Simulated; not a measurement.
Input and command of a plane-wave DFT calculation:

```yaml
crystal:
  lattice:
    - [2.6333228696, 0.0, 0.0]
    - [-1.3166614348, 2.2805245014, 0.0]
    - [0.0, 0.0, 5.1082439737]
  atoms:
    - { symbol: Zn, position: [0.3333333333, 0.6666666667, 0.25] }
    - { symbol: Zn, position: [0.6666666667, 0.3333333333, 0.75] }
basis:
  ecutwfc: 420
kpoints:
  mp_grid: { grid: [18, 18, 8] }
  band_path:
    path:
      - [[0.0, 0.0, 0.0], [0.5, 0.0, 0.0], [0.33333333, 0.33333333, 0.0], [0.0, 0.0, 0.0], [0.0, 0.0, 0.5], [0.5, 0.0, 0.5], [0.33333333, 0.33333333, 0.5], [0.0, 0.0, 0.5]]
      - [[0.5, 0.0, 0.5], [0.5, 0.0, 0.0]]
      - [[0.33333333, 0.33333333, 0.5], [0.33333333, 0.33333333, 0.0]]
    npoints: 14
hamiltonian:
  xc: pbe
scf:
  occupations: { method: gaussian, width: 0.1 }
  n_extra_bands: 6
output:
  forces: true
  stress: true
  eigenvalues: true
  populations: true
  dos: { projected: true, de: 0.02, nscf_kmesh: { grid: [27, 27, 12] } }
  bader: true
  write_density: true
  write_potential: true
  elf: true
  volumetric_format: npy
```

```bash
dft run input.yaml --threads 1 --pin off --max-ram 2560MiB --backend cpu --events-out ev --progress --plain --runs-dir out
```

Processor: Arm Neoverse V2, 1 thread, on a host shared with other jobs.

Question: How long does it run, and how much memory does it take?

Answer: About 23 s on 1 thread of Arm Neoverse V2, with other jobs on the host, peak memory 0.38 GiB. It solves 18 bands at 185 k points (the mesh reduced by the symmetry that the task leaves, which can be less than the crystal's) with about 623 plane waves, in 6 SCF iterations.
